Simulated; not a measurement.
# SiRh: properties at the relaxed cell

An exercise on one series of results from a longer session: the logs are not shown, and one member is left open.

Program: an electronic-structure code. Level of theory: DFT PBE, scalar-relativistic, plane waves, PAW. These are calculated values, not measurements.

### The starting structure

Symmetry: Pnma, No. 62, orthorhombic system. The conventional cell has a = 5.583 Å, b = 3.106 Å, c = 6.420 Å, α = 90.00°, β = 90.00°, γ = 90.00°. Around Si (site symmetry m) lie 6 Rh at 2.43 to 2.52 Å and 2 Si at 2.68 Å. Rh (site symmetry m) has 6 Si at 2.43 to 2.52 Å as nearest neighbours.

As a file:

```cif
data_structure
_symmetry_space_group_name_H-M 'Pnma'
_symmetry_Int_Tables_number 62
_cell_length_a 5.5833
_cell_length_b 3.1060
_cell_length_c 6.4195
_cell_angle_alpha 90.000
_cell_angle_beta 90.000
_cell_angle_gamma 90.000
_cell_volume 111.33
loop_
_atom_site_label
_atom_site_type_symbol
_atom_site_symmetry_multiplicity
_atom_site_Wyckoff_symbol
_atom_site_fract_x
_atom_site_fract_y
_atom_site_fract_z
_atom_site_occupancy
Si1 Si 4 c 0.18465 0.25000 0.44336 1
Rh1 Rh 4 c 0.00238 0.25000 0.79750 1
```

It goes back to an entry of the Materials Project, which need not be the stable form.

It is the result of an earlier relaxation at this level (volume 13.92 Å³/atom; gap on the mesh: none (metal)).

Set-up of the first run:

input.yaml

```yaml
crystal:
  lattice:
    - [5.5833261141, 0.0, 0.0]
    - [0.0, 3.1060239902, 0.0]
    - [0.0, 0.0, 6.4195071936]
  atoms:
    - { symbol: Si, position: [0.1846467752, 0.25, 0.4433575057] }
    - { symbol: Si, position: [0.8153532248, 0.75, 0.5566424943] }
    - { symbol: Si, position: [0.6846467752, 0.25, 0.0566424943] }
    - { symbol: Si, position: [0.3153532248, 0.75, 0.9433575057] }
    - { symbol: Rh, position: [0.0023808502, 0.25, 0.797496052] }
    - { symbol: Rh, position: [0.9976191498, 0.75, 0.202503948] }
    - { symbol: Rh, position: [0.5023808502, 0.25, 0.702503948] }
    - { symbol: Rh, position: [0.4976191498, 0.75, 0.297496052] }
basis:
  ecutwfc: 420
kpoints:
  mp_grid: { grid: [6, 12, 6] }
hamiltonian:
  xc: pbesol
scf:
  occupations: { method: gaussian, width: 0.1 }
output:
  forces: true
  stress: true
  eigenvalues: true
  write_density: true
  write_potential: true
  elf: true
  volumetric_format: npy
relax:
  adjacent_minimum: "off"
  f_tol: 0.005
  max_steps: 50
  cell: { stress_tol: 0.05 }
```

Launch:

```bash
$ dft run input.yaml --threads 4 --pin off --max-ram 10240MiB --backend cpu --events-out ev --progress --plain --runs-dir out
```

Steps of the session up to this table: Relaxing with PBEsol; Relaxing with PBE+D3(BJ); Relaxing with LDA.

One table of the session follows, with a row left open; its other results are not shown here.

It belongs to the step «One structure, several functionals». 

```
functional  a (Å)  b (Å)  c (Å)  volume (Å³/atom)
       PBE  5.583  3.106  6.420             13.92
    PBEsol      ?      ?      ?                 ?
PBE+D3(BJ)  5.539  3.046  6.383             13.46
       LDA  5.501  3.054  6.316             13.26
```

**Question.** Estimate the row for PBEsol.

**Answer.** a (Å): 5.538; b (Å): 3.062; c (Å): 6.368; volume (Å³/atom): 13.50. In the column «a (Å)» it lies between LDA (5.501) and PBE+D3(BJ) (5.539).

Wall-clock times with 8 atoms in the input, where recorded: PBE cell relaxation, 36 s; LDA cell relaxation, 36 s; PBE+D3(BJ) cell relaxation, 37 s; PBEsol cell relaxation, 40 s. They ran on 4 threads of AMD EPYC 7R13 (Zen 3). This isn't a like-for-like benchmark. The hosts were shared, and the program was a development build.
